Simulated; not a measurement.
Calculated quadrupolar parameters for MoH₄O₅

The cell is a computed structure from the Materials Project (it need not be an observed phase), atoms as given.

Space group Pc (No. 7); a = 6.1728, b = 4.2481, c = 7.8535 Å, β = 100.65°.

| site | Wyckoff | site symmetry | x | y | z |
| --- | --- | --- | --- | --- | --- |
| H1 | 2a | 1 | 0.4332 | 0.5641 | 0.8828 |
| H2 | 2a | 1 | 0.6257 | 0.7709 | 0.1026 |
| H3 | 2a | 1 | 0.5552 | 0.2903 | 0.0049 |
| H7 | 2a | 1 | 0.4257 | 0.9944 | 0.2245 |
| Mo | 2a | 1 | 0.9947 | 0.9142 | 0.2742 |
| O11 | 2a | 1 | 0.9872 | 0.0076 | 0.9957 |
| O13 | 2a | 1 | 0.5006 | 0.5071 | 0.0008 |
| O15 | 2a | 1 | 0.9943 | 0.5063 | 0.2600 |
| O17 | 2a | 1 | 0.2972 | 0.0148 | 0.2851 |
| O18 | 2a | 1 | 0.6793 | 0.9609 | 0.1815 |

One atom of each set is listed.

Computed with an electronic-structure code: DFT, r2SCAN, plane waves and PAW, scalar-relativistic, 500 eV cutoff, Γ-centred 4×5×3 k-points, Fermi–Dirac smearing 0.02 eV.

C_Q = eQV_zz/h, which is 24.18 MHz for Q = 1 b and V_zz = 10²¹ V/m²; η = (V_xx − V_yy)/V_zz.

H-2: I = 1, Q = 2.858 mb; 97Mo: I = 5/2, Q = 255.0 mb; ¹⁷O: I = 5/2, Q = -25.58 mb. Nuclear quadrupole moments: year-2017 set (Pyykkö).

Problem. Which values are expected at the nuclei?

Solution. 

| site | atoms | first shell | V_zz (10²¹ V/m²) | η | C_Q (MHz) |
| --- | --- | --- | --- | --- | --- |
| H1 | 2 | 1 O at 0.97 Å; also 1 O at 2.06 Å | 3.91 | 0.10 | 0.270 |
| H2 | 2 | 1 O at 1.03 Å; also 1 O at 1.50 Å | 1.91 | 0.12 | 0.132 |
| H3 | 2 | 1 O at 0.98 Å; also 1 O at 2.02 Å | 3.70 | 0.10 | 0.256 |
| H7 | 2 | 1 O at 1.00 Å; also 1 O at 1.67 Å | 2.95 | 0.02 | 0.204 |
| Mo | 2 | 5 O at 1.74–2.21 Å; also 1 O at 2.52 Å | -12.78 | 0.96 | -78.8 |
| O11 | 2 | 2 Mo at 1.78–2.21 Å, angle 177° | 3.75 | 0.65 | -2.32 |
| O13 | 2 | 2 H at 0.97–0.98 Å, angle 110°; also 1 H at 1.50 Å | -15.06 | 0.75 | 9.32 |
| O15 | 2 | 1 Mo at 1.74 Å; also 1 Mo at 2.52 Å, 1 H at 2.63 Å | -1.74 | 0.71 | 1.08 |
| O17 | 2 | 1 H at 1.00 Å, 1 Mo at 1.90 Å; also 1 H at 2.06 Å | 10.49 | 0.23 | -6.49 |
| O18 | 2 | 1 H at 1.03 Å, 1 Mo at 1.96 Å; also 2 H at 1.67–2.02 Å | -7.44 | 0.89 | 4.60 |

At H1, H2, H3 and H7 V_zz points along its bond to O (within 3°) in each case. At O11 V_zz points along the line of its two bonds (within 9°). 

At this cell the r2SCAN pressure is -7 GPa, so with r2SCAN the cell would shrink if it were relaxed. The entry's cell may itself be off. The largest force is 1.4 eV/Å, so the atoms aren't at the calculated equilibrium and relaxing them would move these values. Without spin–orbit coupling (the program notes it for Mo) the gradients can shift by some per cent, and by up to a factor of two, as the program warns. The lattice is static: at room temperature water may turn and average the couplings of its hydrogen. Where η is near 1 the sign of V_zz means little.

The run took 89 s of wall time (89 s of CPU time) and 0.88 GiB at its peak, on 1 thread of Arm Neoverse V2 (aarch64; 8 cores open to the job, memory cap 2.5 GiB, no GPU), a shared host with a load of 0.8 a core.
